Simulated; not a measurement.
Calculated gradients around a point defect for ZnO with Se replacing O

Defect: Se replacing O, neutral cell, 48 atoms; a supercell of ZnO (wurtzite type, P6_3mc) built from a structure deposited in the COD, with the ions relaxed around the defect (PBE).

```
CELL_PARAMETERS angstrom
9.74820 0.00000 0.00000
-3.24940 5.62813 0.00000
0.00000 0.00000 10.40760
ATOMIC_POSITIONS crystal
Zn 0.11080 0.33288 0.95969
Zn 0.10956 0.33328 0.49480
Zn 0.11597 0.83666 0.00010
Zn 0.10449 0.82783 0.50331
Zn 0.44149 0.33025 0.99897
Zn 0.44918 0.33720 0.50507
Zn 0.44228 0.83241 0.00059
Zn 0.45205 0.83931 0.50412
Zn 0.78044 0.33148 0.00060
Zn 0.77654 0.34061 0.50385
Zn 0.77882 0.83735 0.00198
Zn 0.77391 0.82224 0.50274
Zn 0.23787 0.15093 0.26495
Zn 0.22387 0.16420 0.73964
Zn 0.24273 0.71050 0.26430
Zn 0.22561 0.67287 0.73992
Zn 0.56098 0.17649 0.25199
Zn 0.55692 0.16808 0.75552
Zn 0.54629 0.65540 0.24942
Zn 0.55600 0.66667 0.75591
Zn 0.84912 0.13380 0.26513
Zn 0.88406 0.16227 0.73848
Zn 0.89322 0.67167 0.24606
Zn 0.88830 0.66674 0.75768
Se 0.10463 0.33010 0.18429
O 0.11079 0.33364 0.68827
O 0.11489 0.83545 0.19026
O 0.10567 0.82858 0.69082
O 0.44721 0.32903 0.18896
O 0.44881 0.33652 0.69300
O 0.45449 0.84755 0.19103
O 0.45064 0.83810 0.69237
O 0.77604 0.33828 0.19012
O 0.77663 0.33857 0.69205
O 0.76698 0.81738 0.19165
O 0.77532 0.82502 0.69132
O 0.22526 0.16430 0.45236
O 0.22573 0.16158 0.92865
O 0.22716 0.67572 0.45193
O 0.22681 0.67731 0.92913
O 0.55631 0.16875 0.44166
O 0.55690 0.16770 0.94385
O 0.55388 0.66453 0.43980
O 0.55471 0.66585 0.94469
O 0.88088 0.16024 0.45248
O 0.88079 0.15928 0.92801
O 0.88818 0.66670 0.43710
O 0.89079 0.66872 0.94657
```

Sites (sets of like atoms) are named by element and the number of their first atom in this list.

The defect sits at fractional position (0.1046, 0.3301, 0.1843).

Level of theory: DFT, PBE, plane waves and PAW (field gradients read without the response of the frozen cores, which leaves them typically 4 to 6 % off), scalar-relativistic, 420 eV cutoff, Γ-centred 3×4×3 k-points, Fermi–Dirac smearing 0.01 eV.

V_zz is the principal component of the electric field gradient with the largest magnitude, η = (V_xx − V_yy)/V_zz and C_Q = eQV_zz/h.

Moments used: Q(67Zn) = 122.0 mb; Q(17O) = -25.58 mb. A dash for C_Q marks nuclei without such a moment.

Question: What gradients do the nuclei at and around the defect feel?

Answer: The run is not spin-polarised.

```json
{"site": "Se", "atoms alike": "1", "distance (Å)": "0.00", "V_zz (10²¹ V/m²)": "-3.56", "η": "0.82", "C_Q (MHz)": "–"}
{"site": "Zn13", "atoms alike": "1", "distance (Å)": "2.29", "V_zz (10²¹ V/m²)": "2.30", "η": "0.10", "C_Q (MHz)": "6.78"}
{"site": "Zn15", "atoms alike": "1", "distance (Å)": "2.30", "V_zz (10²¹ V/m²)": "2.51", "η": "0.25", "C_Q (MHz)": "7.40"}
{"site": "Zn21", "atoms alike": "1", "distance (Å)": "2.32", "V_zz (10²¹ V/m²)": "3.50", "η": "0.35", "C_Q (MHz)": "10.3"}
{"site": "Zn1", "atoms alike": "1", "distance (Å)": "2.34", "V_zz (10²¹ V/m²)": "4.03", "η": "0.03", "C_Q (MHz)": "11.9"}
{"site": "O33", "atoms alike": "1", "distance (Å)": "3.23", "V_zz (10²¹ V/m²)": "-2.52", "η": "0.92", "C_Q (MHz)": "1.56"}
{"site": "O32", "atoms alike": "1", "distance (Å)": "6.11", "V_zz (10²¹ V/m²)": "-0.70", "η": "0.28", "C_Q (MHz)": "0.430"}
{"site": "Zn18", "atoms alike": "1", "distance (Å)": "6.63", "V_zz (10²¹ V/m²)": "-0.57", "η": "0.78", "C_Q (MHz)": "-1.70"}
```

The nearest sites are listed, then the nearest (where missing) and the farthest of each element: 8 of 48 sites, with |V_zz| up to 4.32 on the others.

In the pure host the sites of O and Zn aren't cubic and carry a gradient already, which isn't given here, so their values aren't the defect's effect alone.

The impurity has 4 Zn at 2.29–2.34 Å; also 1 Zn at 3.23 Å.

The defect repeats with the cell of 48 atoms, so it feels its images. O32 and Zn18 lie about as near to a second image as to the first, so V_zz and η there (zeros too) aren't those beside a lone defect. The shape of the repeated cell lowers the symmetry of the defect's site from 3m to 1, so η and the spread among like neighbours partly reflect the cell. With a gap of 0.5 eV on this mesh, small gradients can still move by 0.1 × 10²¹ V/m² or more as the k-mesh gets denser. The cell keeps the host's lattice, and with the defect in it the PBE pressure is 9 GPa. Where η is near 1 the sign of V_zz means little.

Timing: the run behind this (48 atoms in its input) needed 8.2 min (wall time) on 4 threads of Intel Xeon Platinum 8375C (Ice Lake), with a peak memory of 5 GiB. Command: `dft run input.yaml --threads 4 --pin off --max-ram 8192MiB --backend cpu --events-out ev --progress --plain --runs-dir out`. The machine was shared, so the time is rough. The program was a development build.
